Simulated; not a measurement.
# Which start gave this state of CrCl2?

CrCl2 is taken as an experimental structure (space group Pnnm), 6 atoms in the cell. Source: COD entry 9009085, which need not be the ambient phase.

```
CELL_PARAMETERS angstrom
5.97400 0.00000 0.00000
0.00000 6.62400 0.00000
0.00000 0.00000 3.48800
ATOMIC_POSITIONS crystal
Cr 0.00000 0.00000 0.00000
Cr 0.50000 0.50000 0.50000
Cl 0.27800 0.36200 0.00000
Cl 0.72200 0.63800 0.00000
Cl 0.77800 0.13800 0.50000
Cl 0.22200 0.86200 0.50000
```

Numbers behind element symbols give the atom's place in this list.

Theory: DFT, PBE+U, PAW, plane waves, scalar-relativistic.

- Hubbard term (Dudarev form): U − J = 3.7 eV on Cr d, on Löwdin-orthonormalised all-electron atomic orbitals
- Plane-wave cutoff: 420 eV
- k-point mesh: 4×4×6 (Γ-centred)
- Occupations: Fermi–Dirac smearing, 0.05 eV

The total moment includes the space between the atomic spheres.

A static U favours moments and orbital order; the result depends on U and need not be the measured state.

A plain SCF has the search for lower states switched off and ends at the first converged state. The default search lets the program follow hints of a lower state (another filling of open shells, a soft direction), where it sees any. With a search on, the program may also reshape the start on open shells. Ends within 0.2 meV/atom and 0.1 μB count as one state.

One run gave this history:

```tsv
iteration	Harris–Foulkes energy + 11073 (eV)	largest residual (eV)	M (μB)	absolute moment (μB)
1	0.0120	2.49e+01	4.09	4.55
2	1.7615	1.06e+01	4.47	5.17
3	1.6693	2.47e+00	3.25	4.94
4	1.0435	9.82e-01	2.70	5.54
5	0.1790	1.42e+00	2.51	6.15
6	-0.6106	1.09e+00	2.00	6.27
9	-2.3211	3.26e-02	2.00	6.47
13	-2.5076	7.30e-04	2.00	6.55
17	-2.5166	6.69e-05	2.00	6.56
21	-2.5215	2.19e-04	2.00	6.59
25	-2.5231	1.06e-04	2.00	6.61
29	-2.5236	4.80e-07	2.00	6.61
33	-2.5236	8.81e-08	2.00	6.61
37	-2.5237	5.65e-08	2.00	6.61
41	-2.5237	1.14e-06	2.00	6.62
45	-2.5237	8.25e-07	2.00	6.62
49	-2.5237	3.90e-08	2.00	6.62
53	-2.5237	1.79e-08	2.00	6.62
```

It ended ferrimagnetic, site moments Cr1 3.44, Cr2 -1.72 μB, total 2.00 μB per cell, a gap of 2.02 eV on the k-mesh.

Q: These set-ups ended in different states. Which one gave the run above?
A. usual moments times 0.65, signs ++, plain SCF [Cr1 1.95, Cr2 1.95 μB]
B. opposed moments +-, default search for lower states [Cr1 3.00, Cr2 -3.00 μB]
C. a moment on one site alone, plain SCF [Cr1 3.00 μB]

A: C. The others ended as follows, with energies against this run: “opposed moments +-, default search for lower states” antiferromagnetic, -204 meV/atom; “usual moments times 0.65, signs ++, plain SCF” ferromagnetic, -207 meV/atom.

Timing: 3 timed runs behind this (inputs of 6 atoms) needed 17 to 88 s of wall time each, on 2 threads (processor not recorded). The program was a development build.
